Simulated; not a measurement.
A run of the program is set up as follows.

Contents of input.yaml:

```yaml
crystal:
  lattice:
    - [1.965109438, 1.134556463, 6.4172648725]
    - [-1.965109438, 1.134556463, 6.4172648725]
    - [0.0, -2.269112926, 6.4172648725]
  atoms:
    - { symbol: As, position: [0.871775, 0.883062, 0.869879] }
    - { symbol: Ga, position: [0.500478, 0.4881, 0.501686] }
    - { symbol: Ga, position: [-0.008433, 0.01256, 0.009583] }
    - { symbol: P, position: [0.369136, 0.374048, 0.38261] }
kpoints:
  mp_grid: { grid: [8, 8, 8] }
scf:
  occupations: { method: fermi_dirac, width: 0.05 }
hamiltonian:
  xc: pbe
  pseudopotentials: { kind: all_electron, lapw: { basis_error: 0.001 } }
output:
  forces: true
  stress: true
  eigenvalues: true
  populations: true
```

Potentials or basis: all-electron LAPW, scalar-relativistic.

Run with:

```console
$ dft run input.yaml --threads 2 --pin off --max-ram 6144MiB --backend cpu --events-out ev --progress --plain --runs-dir out
```

Question: Estimate the largest force.

Answer: 0.649 eV/Å.

Question: What does it give for the band gap on the k mesh?

Answer: 0.78 eV, direct.

Forces in eV/Å, atoms in the order of the input:
```
As   0.472 -0.363  0.259
Ga  -0.478  0.330  0.206
Ga   0.278 -0.046 -0.419
P   -0.272  0.079 -0.046
```

A k mesh can miss the band edges.

The PBE single point behind this (4 atoms in its input) needed 6.6 min of wall time on 2 threads of Intel Xeon Platinum 8259CL (Skylake/Cascade Lake), with a peak memory of 2.2 GiB. The host was shared, and the program was a development build.
